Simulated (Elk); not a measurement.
## Doping AlRh through the nuclear charge of Al

In a virtual crystal each site holds one averaged atom with a fractional nuclear charge, a model of a random alloy or of doping without local disorder.

The cell is held:

```
cell (Å)
  2.9773 0.0000 0.0000
  0.0000 2.9773 0.0000
  0.0000 0.0000 2.9773
atom  nuclear charge  fractional position
  1  13.00  0.0000 0.0000 0.0000
  2  45.00  0.5000 0.5000 0.5000
```

The cell is Materials Project entry mp-364, used as a structure alone.

All numbers are PBE results (scalar-relativistic) from Elk 11.2.3 (with local patches), with a Γ-centred 11×11×11 k mesh, Fermi–Dirac smearing of 0.054 eV, R·Kmax = 7.5, lmax = 8, sphere radii Al 2.12, Rh 2.50 bohr, no spin polarisation. Methods: all-electron APW+lo with Dirac cores.

Elk's basis wasn't converged run by run.

Atom 1 changes charge, and the electrons follow. A fractional atom takes the basis of the next heavier element. The Rh 3d5/2 level counts as depth below the Fermi level (valence top where gapped). N(EF) comes from the interpolated density of states, gaps from the mesh and a band path.

```csv
charges,gap (eV),"N(EF), interpolated DOS (states/eV/atom)","sphere electrons − Z, atom 1",interstitial electrons,Rh 3d5/2 (eV)
12.85 (Mg–Al),0.00,0.13,-1.754,2.700,294.69
13.00 (Al),0.00,0.32,-1.813,2.754,?
13.30 (Al–Si),0.00,0.59,-1.912,2.842,295.11
13.40 (Al–Si),0.00,0.66,-1.936,2.865,295.11
host + 0.40 e on a uniform background,0.00,0.58,?,2.896,295.00
```

Problem. What belongs in the row "13.00 (Al)", column "Rh 3d5/2 (eV)"?

Solution. 295.04.

Problem. What belongs in the row "host + 0.40 e on a uniform background", column "sphere electrons − Z, atom 1"?

Solution. -1.734.

Problem. One more run of the series gave gap (eV) = 0.00, N(EF), interpolated DOS (states/eV/atom) = 0.42, sphere electrons − Z, atom 1 = -1.847, interstitial electrons = 2.784, Rh 3d5/2 (eV) = 295.09. Which charges did it have?

Solution. 13.10 (Al–Si). Other candidates weren't computed, and some may come near.

Problem. Test the rigid-band picture on the row 12.85 (Mg–Al).

Solution. It removes 0.15 electrons a cell. With a mean N(EF) of 0.45 states/eV a cell, rigid bands would move the Fermi level by -0.34 eV. The Rh 3d5/2 level deepens by -0.35 eV. The two needn't agree, since the added charge also shifts the potential at the watched atom.

Time and hardware: 6 timed runs behind this (inputs of 2 atoms) took 27 to 31 s of wall time each (median 29 s), on one thread of Arm Neoverse N1. Launch command: `OMP_NUM_THREADS=1 elk`. The machines were shared, so the times are rough.
